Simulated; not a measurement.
Method: PBE, scalar-relativistic; collinear spin; PAW, 420 eV, Γ-centred 8×8×4 mesh, 0.05 eV Gaussian smearing; PAW files: the program's generated set soft_2.

A compound EuMg2X2 has these computed properties.

```yaml
Space_group: P-3m1 (No. 164)
Conventional_cell: a = 4.836 Å, b = 4.836 Å, c = 7.846 Å, α = 90.00°, β = 90.00°, γ = 120.00°
Volume: 31.78 Å³/atom
Band_gap: zero (metallic)
Density_of_states_at_the_Fermi_level: about 0.04 states/(eV·atom) (so small a value isn't resolved on this mesh)
Magnetic_state: ferromagnetic
Site_spin_moments: Eu 6.90 μB
Spin_moment_of_the_cell: 6.99 μB
Bader_charges: Eu 1.25; Mg 1.41; X -2.04 e
f_electrons_orthogonalised_atomic_orbitals: Eu 6.95
Formation_energy_from_the_elements_0_K_uncorrected: -0.58 eV/atom
Bulk_modulus_Birch–Murnaghan: 34 GPa
Pressure_derivative_B0′: 4.3
```

Sites: Eu on 1a, Mg on 2d, X on 2d.

**Question.** Which element is X?
A. At
B. Pb
C. Tl
D. Bi

**Answer.** D. X is Bi, so the compound is EuMg2Bi2.

The chain of runs began from a measured cell (COD), expanded in volume.

Semilocal functionals without a Hubbard U often give a metal, as here, for f-electron compounds that are insulators. No spin–orbit coupling, a notable omission for heavy elements. The run wasn't fully tested for a lower electronic state. Site moments are of spin, integrated over atomic spheres.

Time and hardware: 8 of the runs behind this (inputs of 5 atoms) took 35 to 62 s of wall time each (median 39 s), on 4 threads of Arm Neoverse V1. Launch command: `dft run input.yaml --threads 4 --pin off --max-ram 7168MiB --backend cpu --events-out ev --progress --plain --runs-dir out`. The hosts were shared, so the times are rough. The program was a development build.
